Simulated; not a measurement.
The cell is COD entry 2310354, as deposited and not checked against the literature; nothing was relaxed.

Input and log of a run on ThSi2: DFT, PBE, all-electron LAPW, scalar-relativistic.

```yaml
crystal:
  lattice:
    - [4.1359995367, 0.0, 0.0]
    - [-2.0679997683, 3.5818806688, 0.0]
    - [0.0, 0.0, 4.126]
  atoms:
    - { symbol: Th, position: [0.0, 0.0, 0.0] }
    - { symbol: Si, position: [0.3333333333, 0.6666666667, 0.5] }
    - { symbol: Si, position: [0.6666666667, 0.3333333333, 0.5] }
kpoints:
  mp_grid: { grid: [10, 10, 9] }
  band_path:
    path:
      - [0.0, 0.0, 0.0]
      - [0.5, 0.0, 0.0]
      - [0.3333333333, 0.3333333333, 0.0]
      - [0.0, 0.0, 0.0]
      - [0.0, 0.0, 0.5]
      - [0.5, 0.0, 0.5]
      - [0.3333333333, 0.3333333333, 0.5]
      - [0.0, 0.0, 0.5]
      - [0.5, 0.0, 0.5]
    npoints: 8
scf:
  occupations: { method: fermi_dirac, width: 0.08 }
hamiltonian:
  xc: pbe
  pseudopotentials: { kind: all_electron, lapw: { basis_error: 0.001 } }
output:
  forces: true
  stress: true
  eigenvalues: true
  populations: true
  dos: { projected: true, de: 0.2, e_range: [-14, 8] }
```

What the program printed:

```
Th: projections on atomic orbitals take those of the free atom 1s2 2s2 2p6 3s2 3p6 3d10 4s2 4p6 4d10 4f14 5s2 5p6 5d10 5f0 6s2 6p6 6d2 7s2, of charge +0.00 (hamiltonian.pseudopotentials.projection_atoms)
Si: projections on atomic orbitals take those of the free atom 1s2 2s2 2p6 3s2 3p2, of charge +0.00 (hamiltonian.pseudopotentials.projection_atoms)
LAPW: plane waves up to 7.409 Å⁻¹, error target 1.0e-3 eV per atom; small_component_spin mean_spin; Si in spheres of 1.194 Å, 12 of its electrons in bands, Dirac shells []; Th in spheres of 1.469 Å, 30 of its electrons in bands, Dirac shells []
Engine: dft
Pseudopotentials: kind: all_electron
Pseudopotential: Th, LAPW, valence charge 30, Koelling and Harmon's equation, gaussian nucleus
Pseudopotential: Si, LAPW, valence charge 12, Koelling and Harmon's equation, gaussian nucleus
Functional definition: PBE
  parameter kappa = 0.804
  parameter beta = 0.06672455060314922
  exchange = pbe_x(kappa = kappa, mu = beta*pi^2/3)
  correlation = pbe_c(beta = beta)
Crystal: 3 atoms, lattice volume = 61.125 Å³
Basis set: ecut = 209.15585336766023 eV, 405 PW (Γ), exchange–correlation at level 2
Bands: 33, of which v1, the nominal top of the filled ones, is band 27 counted from 1 (26 counted from 0)
Symmetry: 24 space group operations
Space group: P6/mmm (ITA 191), of the structure as read, at distance tolerance 3.9e-5 Å
k-points: 70 of 900
Non-local potential: Th, projectors of the file, none
Non-local potential: Si, projectors of the file, none
Initial density: superposition of atomic densities (chi_scale 0.1, normalization cell, long waves kept (reshape's long-wave potential 0.00 eV rms))
Initial wavefunctions: plane waves of lowest kinetic energy (no species holds an atomic orbital)
Functional: x = pbe(κ = 0.804, μ = 0.2195149727645171), c = pbe(β = 0.06672455060314922)
iter 1 solved again at ethr=6.66e-4 eV; its pass at ethr=1.00e-1 eV (dr2=3.60e-1 eV) is discarded
SCF iter   1: F=—  HF=-735089.287359 eV  |F-HF|=—  |Δ(HF+E_count)|=         —  Δρ=1.73e-2  dr2=3.61e-1  ethr=6.66e-4  ⟨swp⟩=2.2  Hψ=15517  notcnv=0
preconditioner: auto → Kerker (q_TF=auto, 2.673 Å⁻¹)  [metal: Δε(μ)=0.010 eV  Ē_g=10.663 eV  σ=0.080 eV  W_gap=0.03  n_scr=20 (ndim 8)  ℏωp=20.2 eV  f_vac=0.000  D(μ)=1.62/eV (n_scr^D=8)]
SCF iter   2: F=—  HF=-735089.262551 eV  |F-HF|=—  |Δ(HF+E_count)|=   2.48e-2  Δρ=1.38e-2  dr2=3.08e-1  ethr=6.66e-4  ⟨swp⟩=2.1  Hψ=7047  notcnv=0
iter 3 solved again at ethr=2.46e-5 eV; its pass at ethr=5.70e-4 eV (dr2=1.33e-2 eV) is discarded
SCF iter   3: F=—  HF=-735089.206321 eV  |F-HF|=—  |Δ(HF+E_count)|=   5.62e-2  Δρ=3.20e-3  dr2=1.31e-2  ethr=2.46e-5  ⟨swp⟩=2.1  Hψ=11944  notcnv=0
SCF iter   4: F=—  HF=-735089.197420 eV  |F-HF|=—  |Δ(HF+E_count)|=   8.90e-3  Δρ=1.29e-3  dr2=9.84e-4  ethr=2.43e-5  ⟨swp⟩=3.0  Hψ=7195  notcnv=0
SCF iter   5: F=—  HF=-735089.197763 eV  |F-HF|=—  |Δ(HF+E_count)|=         —  Δρ=5.20e-4  dr2=2.70e-4  ethr=1.82e-6  ⟨swp⟩=2.8  Hψ=6799  notcnv=0
the basis was enlarged: its passes take 4.4 MiB over the memory plan, 1 of 1 planned eigensolver slots
SCF iter   6: F=—  HF=-735089.197215 eV  |F-HF|=—  |Δ(HF+E_count)|=   5.48e-4  Δρ=2.68e-4  dr2=7.38e-5  ethr=5.00e-7  ⟨swp⟩=3.0  Hψ=6948  notcnv=0
SCF iter   7: F=—  HF=-735089.197208 eV  |F-HF|=—  |Δ(HF+E_count)|=   6.95e-6  Δρ=1.05e-4  dr2=1.58e-5  ethr=1.37e-7  ⟨swp⟩=2.4  Hψ=6747  notcnv=0
SCF iter   8: F=—  HF=-735089.197203 eV  |F-HF|=—  |Δ(HF+E_count)|=   5.07e-6  Δρ=1.56e-5  dr2=1.76e-7  ethr=2.93e-8  ⟨swp⟩=2.9  Hψ=6878  notcnv=0
SCF iter   9: F=-735089.197203 eV  HF=-735089.197203 eV  |F-HF|=2.97e-8  |Δ(HF+E_count)|=   4.35e-8  Δρ=5.31e-6  dr2=3.06e-8  ethr=3.26e-10  ⟨swp⟩=2.6  Hψ=6796  notcnv=0
SCF 1 converged in 9 iterations: F = -735089.197203 eV  dr2 = 3.06e-8
NSCF: frozen V_eff on 65 k-points
SCF converged after 9 iterations
Free energy (F): -735089.197203 eV
Harris-Foulkes:  -735089.197203 eV  (|F-HF|=2.97e-8)
Internal energy: -735089.161871 eV  (E = F + TS)
E sigma→0 (E₀):  -735089.179537 eV
Entropy (-TS):   -0.035332 eV (-11.777 meV/atom)
Fermi energy:    16.889843 eV
--- Per-component energies (eV) ---
  E_band       = -3433.917938
  E_kinetic    = 874715.662166
  E_xc         = -13577.345757
  E_electrostatic = -1596227.478281  (all electrons and nuclei)
  E_smearing   = -0.035332  (= −TS)
  E_closure    = 0.000000  (closes the sum)
  E_atoms      = -735069.296409  (free atoms, spherical and without spin; not in F)
  Σ components = -735089.197203   (vs F -735089.197203, Δ=0.00e0)
  Basis errors (estimates in eV, not in F): energy 5.7e-4 per atom: plane waves 5.3e-4 (3.0e-4 summed), levels above the bands 4.5e-17, relativity 2.3e-8, radial functions 4.0e-5, core shells 1.3e-6; eigenvalues (radial functions only) 2.4e-6; not estimated: angular momenta, meshes, grids; target (lapw.basis_error) 1.0e-3; muffin-tin radii Si 1.194 Å, Th 1.469 Å
--- Forces (eV/Å), atoms counted from 1 ---
  atom   1  Th     0.00000000    -0.00000000     0.00000000
  atom   2  Si     0.00000000    -0.00000000    -0.00000000
  atom   3  Si    -0.00000000     0.00000000     0.00000000
  max |Σ_I F_I| component: 2.02e-18 eV/Å
--- Stress (GPa, compression-positive) ---
        0.246249       0.000000       0.000000
       -0.000000       0.246249      -0.000000
       -0.000000      -0.000000       1.404269
  P = ⅓ Tr σ = 0.6323 GPa (6.323 kbar)
--- Band table (eV; the first three rows and the last of 70) ---
  k-point 0: bands = ["-258.5562", "-166.3550", "-166.3550", "-166.3360", "-117.3199", "-117.3153", "-73.3780", "-73.3780", "-73.3607", "-73.3607", "-73.3296", "-73.3265", "-66.9648", "-66.9648", "-66.9524", "-66.9445", "-66.9445", "-22.5156", "-0.4938", "-0.3293", "-0.3293", "5.0975", "13.3325", "13.3325", "14.8126", "14.8378", "14.8774", "17.1767", "17.1767", "18.6203", "18.6203", "19.6895", "19.6895"]
  k-point 1: bands = ["-258.5562", "-166.3550", "-166.3550", "-166.3360", "-117.3199", "-117.3153", "-73.3780", "-73.3780", "-73.3607", "-73.3607", "-73.3296", "-73.3265", "-66.9648", "-66.9648", "-66.9524", "-66.9445", "-66.9445", "-22.5138", "-0.5937", "-0.3223", "-0.3223", "5.2939", "13.3923", "13.3923", "13.8861", "14.9276", "15.6498", "16.8811", "16.8811", "18.4630", "18.4630", "19.6276", "19.6276"]
  k-point 2: bands = ["-258.5562", "-166.3550", "-166.3550", "-166.3360", "-117.3199", "-117.3153", "-73.3780", "-73.3780", "-73.3607", "-73.3607", "-73.3296", "-73.3265", "-66.9648", "-66.9648", "-66.9524", "-66.9445", "-66.9445", "-22.5093", "-0.8265", "-0.3045", "-0.3045", "5.8010", "12.8016", "13.5583", "13.5583", "15.1933", "16.2929", "16.2929", "16.4862", "18.0307", "18.0307", "18.8713", "19.5715"]
  k-point 69: bands = ["-258.5562", "-166.3550", "-166.3550", "-166.3360", "-117.3179", "-117.3173", "-73.3796", "-73.3706", "-73.3681", "-73.3592", "-73.3282", "-73.3279", "-66.9647", "-66.9647", "-66.9523", "-66.9445", "-66.9445", "-22.4724", "-0.8491", "-0.7661", "-0.6461", "7.5632", "8.2819", "12.8790", "14.4473", "14.5031", "17.7832", "17.8498", "18.2677", "18.8760", "19.1782", "19.2607", "19.4975"]
--- Löwdin populations: 3 sites ---
  site symbol       q [e]
     0     Th     89.8687
     1     Si     13.9877
     2     Si     13.9877
  spilling = 0.001322 (of n_electrons = 118.000000)
```

The run behind this (3 atoms in its input) took 33 s on one thread (processor not recorded). The program was a development build.
